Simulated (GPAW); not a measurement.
Wanted: an ASE script for a GPAW 26.7.0 run.

```
Task                : band structure
Functional          : LDA
Potentials or basis : the program's PAW data sets (release 1.2.1) made for this functional
Cutoff              : 800 eV
Basis               : pw
k mesh              : 6 × 4 × 4
Occupations         : fermi-dirac, width 0.05 eV
Spin                : no spin polarisation
Maxiter             : 150
Band path           : GXSYGZURTZ,YT,UX,SR
Band points         : 100
```

Crystal: Mg3Si.

```
Si Mg
1.0
     3.12725    0.00000    0.00000
     0.00000    4.93519    0.00000
     0.00000    0.00000    5.19634
Si Mg
1 3
Direct
  0.50000 0.00000 0.16437
  0.50000 0.50000 0.84138
  0.00000 0.50000 0.32648
  0.00000 0.00000 0.66778
```

The cell comes from a database or a generator and needn't be the stable form of this composition.

The input as run:

run.py

```python
from ase import Atoms
from ase.dft.bandgap import bandgap
from ase.io import write
from ase.units import GPa
from gpaw import GPAW, PW

atoms = Atoms(['Si', 'Mg', 'Mg', 'Mg'],
              cell=[[3.127251, 0.0, 0.0],
                    [0.0, 4.935192, 0.0],
                    [0.0, 0.0, 5.196337]],
              scaled_positions=[[0.5, 0.0, 0.164367],
                                [0.5, 0.5, 0.841382],
                                [0.0, 0.5, 0.326476],
                                [0.0, 0.0, 0.667775]],
              pbc=True)

calc = GPAW(mode=PW(800),
            xc='LDA',
            kpts={'size': (6, 4, 4), 'gamma': True},
            occupations={'name': 'fermi-dirac', 'width': 0.05},
            nbands=30,
            convergence={'density': 1e-05, 'energy': 1e-05},
            maxiter=150,
            txt='gpaw.txt')
atoms.calc = calc
energy = atoms.get_potential_energy()
forces = atoms.get_forces()
stress = atoms.get_stress()
calc.write('gs.gpw')
write('result.traj', atoms)
print(f'Energy: {energy:.6f} eV')
print('Forces (eV/A):')
print(forces.round(4))
print('Stress (GPa):', (stress / GPa).round(3))
print('Fermi level:', round(calc.get_fermi_level(), 4), 'eV')
print(f'Gap: {bandgap(calc)[0]:.4f} eV, direct: {bandgap(calc, direct=True)[0]:.4f} eV')

path = atoms.cell.bandpath('GXSYGZURTZ,YT,UX,SR', npoints=100, eps=1e-4)
bs_calc = calc.fixed_density(kpts=path, symmetry='off', nbands=48,
                             convergence={'bands': 'CBM+6.0', 'eigenstates': 1e-6}, txt='bands.txt')
bs = bs_calc.band_structure()
bs.write('bs.json')
print(f'Gap on the path: {bandgap(bs_calc)[0]:.4f} eV')
```

Potentials or basis: the program's PAW data sets (release 1.2.1) made for this functional, pw.

Launch:

```sh
$ OMP_NUM_THREADS=1 python run.py
```

Results of the run:

```json
{"Pressure": "-2.8 GPa", "Largest force": "0.039 eV/Å", "Band gap along the path": "none (metal or under the smearing width)"}
```

Run time: 3.5 min on 1 thread of Arm Neoverse V2, on a shared host, peak memory 0.71 GiB.
